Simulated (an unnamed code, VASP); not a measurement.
AlAs in VASP and in the unnamed code

```xyz
2
Lattice="4.0028 0.0000 0.0000 2.0014 3.4665 0.0000 2.0014 1.1555 3.2683" Properties=species:S:1:pos:R:3 pbc="T T T"
As    6.0042    3.4665    2.4512
Al    0.0000    0.0000    0.0000
```

Alike in both runs: task single point; functional RPBE; k mesh 8 × 8 × 8; occupations gaussian, width 0.05 eV; no spin polarisation.

|  | VASP | unnamed code |
| --- | --- | --- |
| version | VASP 6.6.1 | unnamed code |
| potentials or method | VASP PAW PBE potentials, release 64 (As, Al) | unnamed-code PAW |
| plane-wave cutoff (eV) | 520 | 420 |
| valence electrons in the cell | 8 | 18 |

|  | VASP | unnamed code | unnamed code less VASP |
| --- | --- | --- | --- |
| gap on the k mesh at the Fermi level (eV) | 1.51 | 1.52 | +0.008 |
| least direct gap on the mesh (eV) | 2.19 | 2.19 | -0.007 |
| pressure (GPa) | 4.3 | 4.2 | -0.08 |

The two sets of potentials don't hold the same shells in valence.

Caveats: the PAW data sets were made with another functional, which shifts forces and pressure a little (VASP); the PAW data sets come from PBE, with cores solved anew for the run's functional, which leaves a small shift of forces and pressure (unnamed code). A k mesh can miss the band edges.

Run times:

|  | VASP | unnamed code |
| --- | --- | --- |
| wall time | not given | 1.5 s |
| run on | 1 core | 2 threads |
| processor | Intel Xeon Platinum 8488C (Sapphire Rapids) | Arm Neoverse N1 |
| launch command | `python run.py` | `dft run input.yaml --threads 2 --pin off --max-ram 5632MiB --backend cpu --events-out ev --progress --plain --runs-dir out` |

Each time is that of a single run on a shared host, so it is rough. A run may also have computed things that aren't shown. The unnamed code was a development build.
